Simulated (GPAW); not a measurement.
Runs of GPAW 26.7.0 on MgO2. The structure is cubic, space group Pa-3 (No. 205). Conventional cell: a = 4.829 Å, b = 4.829 Å, c = 4.829 Å, α = 90.00°, β = 90.00°, γ = 90.00°. Mg (site symmetry -3) is surrounded by 6 O at 2.07 Å. O (site symmetry 3) has 1 O at 1.50 Å as nearest neighbours. The cell is a database's computed one.

```csv
task,level,potentials or basis,cell,k mesh,eigensolver,band path,band points,optimizer,fmax,gap on the mesh (eV),pressure (GPa),V0 of scaled cells (Å³/atom),relaxed volume (Å³/atom),B0 (GPa),largest force (eV/Å)
band structure,BLYP,"PAW data sets generated in the run's folder for this functional, pw",as given,4 × 4 × 4,davidson,"GXMGRX,MR",80,-,-,4.09,(a),-,-,-,0.40
equation of state,BLYP+D3(BJ),"PAW data sets generated in the run's folder for this functional, pw",as given,4 × 4 × 4,davidson,-,-,-,-,-,-,9.50,-,138,-
relaxation of cell and atoms,PBEsol+D3,"PAW data sets generated in the run's folder for this functional, pw",relaxed,4 × 4 × 4,-,-,-,BFGS,0.02 eV/Å,4.00,0.1,-,9.38,-,0.01
equation of state,LDA,"the program's PAW data sets (release 1.2.1) made for this functional, pw",as given,5 × 5 × 5,-,-,-,-,-,-,-,9.06,-,164,-
equation of state,PBEsol+D3(BJ),"PAW data sets generated in the run's folder for this functional, pw",as given,4 × 4 × 4,-,-,-,-,-,-,-,9.28,-,155,-
equation of state,LDA,"JTH PAW 2.0, LDA, pw",as given,4 × 4 × 4,-,-,-,-,-,-,-,9.06,-,163,-
band structure,r2SCAN,"GPAW PAW data sets (gpaw-data 1.2.1), pw",as given,5 × 5 × 5,-,"GXMGRX,MR",100,-,-,4.68,(c),-,-,-,0.17
relaxation of cell and atoms,PBEsol+D3(BJ)+ATM,"PAW data sets generated in the run's folder for this functional, pw",relaxed,4 × 4 × 4,-,-,-,BFGS,0.02 eV/Å,4.02,-0.1,-,9.33,-,0.02
band structure,SCAN,"GPAW PAW data sets (gpaw-data 1.2.1), pw",as given,4 × 4 × 4,-,"GXMGRX,MR",80,-,-,4.67,-0.2,-,-,-,0.13
equation of state,PBEsol,"PAW data sets generated in the run's folder for this functional, pw",as given,4 × 4 × 4,-,-,-,-,-,-,-,9.45,-,150,-
single point,PBEsol,"PAW data sets generated in the run's folder for this functional, pw",as given,6 × 6 × 6,-,-,-,-,-,3.89,0.9,-,-,-,(b)
band structure,LDA,"JTH PAW 2.0, LDA, pw",as given,4 × 4 × 4,-,"GXMGRX,MR",100,-,-,3.76,-6.0,-,-,-,0.62
```

Alike in all rows: no spin polarisation; cutoff (eV) 800; smearing fermi-dirac 0.05 eV.

**Question.** Fill in the values left out.

**Answer.** (a) 8.6; (b) 0.37; (c) 0.7.

Caveats: the cell was scaled at fixed shape and fractional positions, which overstates the stiffness of a crystal with free parameters, most of all of layers and chains (some runs); the real-space grid changes only in steps as the cell moves (some runs); the program truncates these outside data sets (some runs); the PAW data sets were made with another functional, which shifts forces and pressure a little (some runs).

A k mesh can miss the band edges.

Not every run made on this cell is shown here.

Cost: 12 timed runs behind this (inputs of 12 atoms) took 2.9 to 23 min of wall time each (median 5.5 min), on one thread of various AMD EPYC, Arm Neoverse and Intel Xeon processors. Of these: PBEsol single point, 2.9 min; PBEsol+D3 cell relaxation, 4.9 min; BLYP band structure, 5.5 min; BLYP+D3(BJ) equation of state, 5.5 min; SCAN band structure, 9 min; r2SCAN band structure, 23 min. The times give a sense of scale, and aren't a controlled comparison. The hosts were shared with other jobs, which can slow a run.
